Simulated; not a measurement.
Structures of BaHI: which is lowest?

Plane-wave DFT with scalar-relativistic PAW potentials, cutoff 420 eV, Γ-centred meshes chosen by cell and gap, Gaussian smearing with energies taken to zero width. Every cell was relaxed (cell and atoms) in a run of its own, within the symmetry of its start. Functional: PBEsol.

Relaxed structures (starts from databases or built by putting these elements on another compound's sites):
A. P4/nmm, 6 atoms in the computed cell, a = 4.669 Å, c = 7.540 Å; sites (symmetry × multiplicity) Ba 4mm × 2, H -4m2 × 2, I 4mm × 2; start: database
B. P6_3mc, 6 atoms in the computed cell, a = 4.326 Å, c = 10.375 Å; sites (symmetry × multiplicity) Ba 3m. × 2, H 3m. × 2, I 3m. × 2; start: built

Rank them by energy. Could pressure change the order?

| structure | group | E − E(lowest) (meV/atom) | V (Å³/atom) | gap on mesh (eV) |
| --- | --- | --- | --- | --- |
| A | P4/nmm | 0.0 | 27.39 | 2.42 |
| B | P6_3mc | 146 | 28.02 | 2.54 |

A is lowest, 146 meV/atom under B. The lowest is also the densest of these, so pressure wouldn't bring one of the others in at first order. Other structures may lie lower than all of these, and vibrations aren't counted.

Spin-orbit coupling is left out, which matters for the bands of heavy elements.

Timing: of two timed runs behind this (PBEsol cell relaxation; inputs of 6 atoms), the shorter took 53 s of wall time and the longer 56 s, on one thread of Arm Neoverse V1 or Arm Neoverse V2. Launch command: `dft run input.yaml --threads 1 --pin off --max-ram 2560MiB --backend cpu --events-out ev --progress --plain --runs-dir out`. The hosts were shared, so the times are rough. The program was a development build.
